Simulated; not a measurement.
# YH3O3: field gradients at two levels of theory

Cell: a Materials Project structure (computed, not necessarily an observed phase), atoms as given.

Space group P2_1/m (No. 11); a = 6.3333, b = 3.5147, c = 6.4401 Å, β = 118.48°.

```csv
site,Wyckoff,site symmetry,x,y,z
Y,2e,m,0.3421,0.2500,0.1733
H3,2e,m,0.8527,0.2500,0.6369
H4,2e,m,0.2666,0.2500,0.6327
H5,2e,m,0.8597,0.2500,0.1948
O9,2e,m,0.9069,0.2500,0.8058
O10,2e,m,0.3902,0.2500,0.5839
O11,2e,m,0.6866,0.2500,0.0933
```

One atom of each set is listed.

First run. Level of theory: DFT, PBE, plane waves and PAW, scalar-relativistic, 420 eV cutoff, Γ-centred 4×6×4 k-points, Fermi–Dirac smearing 0.02 eV.

| site | V_zz (10²¹ V/m²) | η |
| --- | --- | --- |
| Y | -6.20 | 0.63 |
| H3 | 4.27 | 0.01 |
| H4 | 4.27 | 0.01 |
| H5 | 4.21 | 0.03 |
| O9 | 11.84 | 0.03 |
| O10 | 12.18 | 0.03 |
| O11 | 11.71 | 0.08 |

Second run. The same atoms and settings, except that the functional is r2SCAN and the cutoff is 500 eV.

**Question.** Given the first result, estimate the second.

**Answer.** 

```
site   V_zz     η  change of V_zz
   Y  -6.23  0.64           -0.03
  H3   4.19  0.01           -0.08
  H4   4.20  0.01           -0.07
  H5   4.14  0.02           -0.07
  O9  12.49  0.03           +0.65
 O10  12.82  0.03           +0.64
 O11  12.32  0.08           +0.61
```

The largest change of V_zz is on O9, from 11.84 to 12.49. In per cent, |V_zz| changes by +1 on Y, -2 on H, +5 to +6 on O (all sites that start above 0.5).

Without spin–orbit coupling (the program notes it for Y) the gradients can shift by some per cent, and by up to a factor of two, as the program warns.
For the second run: At this cell the principal stresses reach 5 GPa in size with r2SCAN, which can matter for small gradients. The largest force is 0.5 eV/Å, so the atoms aren't at the calculated equilibrium and relaxing them would move these values.

Time and hardware: of two timed runs behind this (inputs of 14 atoms), the shorter needed 25 s of wall time and the longer 37 s, on one thread of Intel Xeon Platinum 8488C (Sapphire Rapids). Launch command: `dft run input.yaml --threads 1 --pin off --max-ram 2560MiB --backend cpu --events-out ev --progress --plain --runs-dir out`. The hosts were shared with other jobs. The program was a development build.
